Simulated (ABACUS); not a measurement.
**CuO (Tenorite) under changes of volume**

One of the cells (10.163 Å³/atom); the others are scaled copies at fixed shape and fractional positions:

```
CELL_PARAMETERS angstrom
2.34465 -1.71340 0.00000
2.34465 1.71340 0.00000
-0.86055 0.00000 5.05944
ATOMIC_POSITIONS crystal
Cu 0.49680 0.00320 0.50000
Cu 0.00320 0.49680 0.00000
O 0.40560 0.57140 0.75370
O 0.57140 0.40560 0.25370
```

```yaml
Program: ABACUS 3.10.1
Functional: PBEsol
Potentials_or_basis: PseudoDojo NC SR 0.4.1 PBEsol standard
Cutoff: 1252 eV
Density_cutoff: 5007 eV
Basis: plane waves
k_mesh: 10 × 10 × 5
Occupations: fermi-dirac, width 0.05 eV
Spin: no spin polarisation
```

```tsv
volume (Å³/atom)	energy over the lowest point (meV/atom)	pressure (GPa)	largest force (eV/Å)
9.553	12.33	9.4	0.917
9.756	3.41	4.8	0.846
9.959	0.00	0.7	0.780
10.163	1.51	-3.0	0.765
10.366	?	?	?
10.569	17.17	-9.1	0.757
10.772	30.43	-11.7	0.760
```

Problem. What does the run at 10.366 Å³/atom give?

Solution. Energy over the lowest point 7.39 meV/atom; pressure -6.2 GPa; largest force 0.758 eV/Å.

Worked out: A Birch-Murnaghan fit of order 3 (a polynomial in V^(-2/3)) to the other rows has its minimum at 10.00 Å³/atom with B0 = V·E''(V) = 187 GPa and B' = 4.7 at fixed shape and positions, which overstates the stiffness. It gives 7.39 meV/atom at 10.366 Å³/atom, against the run's 7.39, and -dE/dV = -6.2 GPa, against -6.2.

Energies are extrapolated to zero smearing.

Caveats: the run has no spin polarisation.

Run times: 7 timed runs behind this (PBEsol equation of state; inputs of 4 atoms) took 3.5 to 4.1 min of wall time each (median 3.9 min), on 4 MPI ranks of AMD EPYC 7571. Launch command: `OMP_NUM_THREADS=1 mpirun -np 4 abacus > log`. The hosts were shared with other jobs.
